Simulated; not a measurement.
Input and command of a plane-wave DFT calculation:

```yaml
crystal:
  lattice:
    - [2.3856645402, 1.3773640645, 4.430900168]
    - [-2.3856645402, 1.3773640645, 4.430900168]
    - [0.0, -2.754728129, 4.430900168]
  atoms:
    - { symbol: Al, position: [0.0, 0.0, 0.0] }
    - { symbol: Al, position: [0.5, 0.5, 0.5] }
    - { symbol: Al, position: [0.6936681845, 0.6936681845, 0.6936681845] }
    - { symbol: Al, position: [0.3063318155, 0.3063318155, 0.3063318155] }
    - { symbol: O, position: [0.3804729369, 0.0936370521, 0.7058080588] }
    - { symbol: O, position: [0.8913170962, 0.2791460895, 0.6044812114] }
    - { symbol: O, position: [0.2791460895, 0.6044812114, 0.8913170962] }
    - { symbol: O, position: [0.7208539105, 0.3955187886, 0.1086829038] }
    - { symbol: O, position: [0.1086829038, 0.7208539105, 0.3955187886] }
    - { symbol: O, position: [0.6044812114, 0.8913170962, 0.2791460895] }
basis:
  ecutwfc: 420
kpoints:
  mp_grid: { grid: [6, 6, 6] }
hamiltonian:
  xc: lda
scf:
  occupations: { method: gaussian, width: 0.05 }
output:
  forces: true
  stress: true
  eigenvalues: true
```

```bash
dft run input.yaml --threads 2 --pin off --max-ram 5120MiB --backend cpu --events-out ev --progress --plain --runs-dir out
```

Processor: AMD EPYC 7R43 64-Core Processor (Zen 3), 2 threads, on a host shared with other jobs.

Problem. Estimate time, memory and problem size.

Solution. About 13 s on 2 threads of AMD EPYC 7R43 64-Core Processor (Zen 3), with other jobs on the host, peak memory 0.53 GiB. It solves 34 bands at 112 k points (the mesh reduced by symmetry) with about 1689 plane waves, in 7 SCF iterations.
